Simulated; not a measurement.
# Al2O3: further runs on the relaxed cell

One table from this session's results is given with a row withheld; the runs are named, their logs left out.

Method: DFT PBE, scalar-relativistic, plane waves, PAW.

## The system as given

Symmetry: R3m, No. 160, trigonal system. Conventional cell: a = 3.035 Å, b = 3.035 Å, c = 17.505 Å, α = 90.00°, β = 90.00°, γ = 120.00°. Al (site symmetry 3m) has 6 O at 1.98 to 2.01 Å as nearest neighbours. Al (site symmetry 3m) is surrounded by 5 O at 1.75 to 1.98 Å. O (site symmetry 3m) is surrounded by 3 Al at 1.75 Å. O (site symmetry 3m) is surrounded by 4 Al at 1.94 to 2.01 Å. Around O (site symmetry 3m) lie 4 Al at 1.98 Å.

Coordinates:

```xyz
5
Lattice="1.5174 0.8761 5.8351 -1.5174 0.8761 5.8351 0.0000 -1.7521 5.8351" Properties=species:S:1:pos:R:3 pbc="T T T"
Al    0.0000    0.0000   14.1277
Al    0.0000    0.0000    5.3708
O     0.0000    0.0000   17.0117
O     0.0000    0.0000    7.3150
O     0.0000    0.0000    3.3866
```

It goes back to an entry of the Materials Project, which need not be the stable form.

It is the result of an earlier relaxation at this level (volume 9.31 Å³/atom; gap on the mesh: 4.01 eV).

The first run:

input.yaml reads:

```yaml
crystal:
  lattice:
    - [1.5020736988, 0.8672226544, 5.7761658771]
    - [-1.5020736988, 0.8672226544, 5.7761658771]
    - [0.0, -1.7344453088, 5.7761658771]
  atoms:
    - { symbol: Al, position: [0.8070509727, 0.8070509727, 0.8070509727] }
    - { symbol: Al, position: [0.3068117432, 0.3068117432, 0.3068117432] }
    - { symbol: O, position: [0.9718035192, 0.9718035192, 0.9718035192] }
    - { symbol: O, position: [0.417871965, 0.417871965, 0.417871965] }
    - { symbol: O, position: [0.1934607799, 0.1934607799, 0.1934607799] }
basis:
  ecutwfc: 420
kpoints:
  mp_grid: { grid: [9, 9, 9] }
hamiltonian:
  xc: pbe
scf:
  occupations: { method: gaussian, width: 0.02 }
output:
  forces: true
  stress: true
  eigenvalues: true
relax:
  adjacent_minimum: "off"
  f_tol: 0.01
  max_steps: 30
  cell: { stress_tol: 0.1, fix: [volume] }
```

Among the steps run: Volume × 0.97; Point at V/V0 = 1.03; The cell scaled to 0.94 of its volume; Point at V/V0 = 1.06; Point at V/V0 = 0.91; The cell scaled to 1.10 of its volume; Volume × 0.88.

One of the session's tables, all rows but one given; the rest of the session is left out.

It belongs to the step «Energy against volume». 

| volume (Å³/atom) | energy above the lowest point (meV/atom) | pressure (GPa) | gap on the mesh (eV) |
| --- | --- | --- | --- |
| 8.191 | 108.4 | 34.59 | 5.11 |
| 8.471 | 57.7 | 23.86 | 4.82 |
| 8.750 | 24.3 | 14.67 | 4.53 |
| 9.029 | ? | ? | ? |
| 9.308 | 0.0 | 0.02 | 4.01 |
| 9.588 | 5.2 | -5.79 | 3.76 |
| 9.867 | 19.7 | -10.74 | 3.53 |
| 10.239 | 51.0 | -15.95 | 3.23 |

Estimate the missing values for volume (Å³/atom) = 9.029.

Worked estimate for «energy above the lowest point (meV/atom)». A straight line through the neighbours (8.750, 24.3) and (9.308, 0.0) gives 24.3 + (0.0 − 24.3) × (9.029 − 8.750) / (9.308 − 8.750) = 12.2; a parabola fitted to 4 rows on both sides gives 5.7.

As computed: energy above the lowest point (meV/atom): 5.8; pressure (GPa): 6.78; gap on the mesh (eV): 4.27. In «energy above the lowest point (meV/atom)» the line misses by +6.4 and the parabola by -0.1.

Wall time of the runs with 5 atoms in the input, where recorded: PBE fixed-volume relaxation (7 runs), 29 to 50 s each on one thread (processor not recorded); PBE cell relaxation, 4 min on one thread of Arm Neoverse N1. Launch command of the longest: `dft run input.yaml --threads 1 --pin off --max-ram 2560MiB --backend cpu --events-out ev --progress --plain --runs-dir out`. Each time covers all that its run computed. Some hosts were shared, and the program was a development build.
